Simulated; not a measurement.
Al:

```
Al
1.0
     2.82708    0.00000    0.00000
    -1.41354    2.44832    0.00000
     0.00000    0.00000    9.18599
Al
4
Direct
  0.66667 0.33333 0.75000
  0.00000 0.00000 0.50000
  0.33333 0.66667 0.25000
  0.00000 0.00000 0.00000
```

This isn't the form of Al at room conditions, which is fcc.

Base run:

* Program: an electronic-structure code
* Functional: LDA
* Potentials or basis: all-electron LAPW, scalar-relativistic
* Cutoff: 123 eV (chosen from the basis error)
* Basis error allowed: 0.002 eV/atom
* k mesh: 11 × 11 × 3
* Occupations: fermi-dirac, width 0.05 eV
* Spin: no spin polarisation

Its results: pressure 0.0 GPa.

**Question.** The run is repeated on the same cell with these changes: functional from LDA to r2SCAN. What comes out?

**Answer.** Pressure 0.6 GPa.

Two timed runs behind this (inputs of 4 atoms) needed 11 s of wall time each, on 2 threads of AMD EPYC 7R43 (Zen 3). The hosts were shared, so the times are rough. The program was a development build.
